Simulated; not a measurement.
**Calculated electric field gradients for GaAsO₄**

The cell is a refined structure from the COD whose atoms were relaxed with PBE, the cell held.

```cif
data_GaAsO4
_symmetry_space_group_name_H-M 'P3_121'
_symmetry_Int_Tables_number 152
_cell_length_a 5.0250
_cell_length_b 5.0250
_cell_length_c 11.4080
_cell_angle_alpha 90.000
_cell_angle_beta 90.000
_cell_angle_gamma 120.000
loop_
_atom_site_label
_atom_site_type_symbol
_atom_site_symmetry_multiplicity
_atom_site_Wyckoff_symbol
_atom_site_fract_x
_atom_site_fract_y
_atom_site_fract_z
Ga Ga 3 a 0.4483 0.0000 0.3333
As As 3 b 0.4476 0.0000 0.8333
O7 O 6 c 0.3933 0.3204 0.3809
O13 O 6 c 0.3934 0.2980 0.8700
```

One atom of each set is listed.

Level of theory: DFT, r2SCAN, plane waves and PAW, scalar-relativistic, 500 eV cutoff, Γ-centred 5×5×2 k-points, Fermi–Dirac smearing 0.02 eV.

C_Q = eQV_zz/h, which is 24.18 MHz for Q = 1 b and V_zz = 10²¹ V/m²; η = (V_xx − V_yy)/V_zz. ν_Q = 3|C_Q|/[2I(2I − 1)].

71Ga: I = 3/2, Q = 107.0 mb; As-75: I = 3/2, Q = 311.0 mb; O-17: I = 5/2, Q = -25.58 mb. Q values from Pyykkö, Mol. Phys. 116, 1328 (2018).

(1) What field gradients does the calculation give at each kind of site?

Results:

(1) 

```csv
site,atoms,first shell,C_Q (MHz),η,ν_Q (MHz)
Ga,3,4 O at 1.85–1.86 Å,-4.58,0.71,2.29
As,3,4 O at 1.70–1.71 Å,-6.22,0.41,3.11
O7,6,"1 As at 1.71 Å, 1 Ga at 1.85 Å, angle 127°",-8.71,0.55,1.31
O13,6,"1 As at 1.70 Å, 1 Ga at 1.86 Å, angle 127°",-8.77,0.47,1.32
```

At O7 and O13 V_zz points along the shorter of its two bonds, to As (within 12°) in each case.

At this cell the principal stresses reach 5 GPa in size with r2SCAN, which can matter for small gradients. The largest force is 0.6 eV/Å, so the atoms aren't at the calculated equilibrium and relaxing them would move these values.

The run took 68 s of wall time (67 s of CPU time) and 1.2 GiB at its peak, on 1 thread of Intel Xeon Platinum 8488C (Sapphire Rapids) (x86_64; 64 cores open to the job, memory cap 2.5 GiB, no GPU), a shared host with a load of 0.8 a core.
